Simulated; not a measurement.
# Band structure of KBiS2

```yaml
crystal:
  lattice:
    - [2.06440, 1.19188, 7.36347]
    - [-2.06440, 1.19188, 7.36347]
    - [0.00000, -2.38376, 7.36347]
  atoms:
    - { symbol: K, position: [0.50000, 0.50000, 0.50000] }
    - { symbol: Bi, position: [0.00000, 0.00000, 0.00000] }
    - { symbol: S, position: [0.73773, 0.73773, 0.73773] }
    - { symbol: S, position: [0.26227, 0.26227, 0.26227] }
```

Atoms are numbered in the order listed.

The structure is an experimental refinement, used without relaxation.

Spin–orbit coupling is left out, though it moves levels of the heavy atoms by tenths of an eV or more.

All numbers below come from DFT, PBE, all-electron LAPW, scalar-relativistic.

Numerical set-up: a Γ-centred 8×8×8 k mesh, Fermi–Dirac smearing of 0.01 eV, basis error target 1 meV/atom, no spin polarisation.

Points in fractions of the reciprocal vectors of this cell: Γ (0, 0, 0), T (0.5, 0.5, 0.5), H2 (0.816, 0.184, 0.5), H0 (0.5, -0.184, 0.184), L (0.5, 0, 0), S0 (0.342, -0.342, 0), S2 (0.658, 0, 0.342), F (0.5, 0, 0.5). The path joins them by straight lines in the order Γ–T–H2–H0–L–Γ–S0–S2–F; legs that retrace an earlier one aren't tabulated. Energies are in eV from the top of the valence band.

Problem. List the levels at S2 between -5 and 5 eV.

Solution. -3.36, -3.30, -3.02, -1.03, -0.94, -0.06, 3.82, 4.04, 4.45.

Problem. List the levels at S0 between -5 and 5 eV.

Solution. -3.36, -3.30, -3.02, -1.03, -0.94, -0.06, 3.82, 4.04, 4.45.

Problem. List the levels at L between -5 and 5 eV.

Solution. -3.91, -2.49, -2.41, -0.97, -0.70, -0.48, 2.75, 3.98, 4.40.

Problem. What is the band gap?

Solution. 1.46 eV, indirect from the line Γ–S0 (0.342, -0.342, 0) to T (0.5, 0.5, 0.5).

Kohn–Sham gaps of semilocal functionals usually fall short of measured ones.

Timing: the run behind this (4 atoms in its input) took 55 s of wall time on one thread (processor not recorded). The program was a development build.
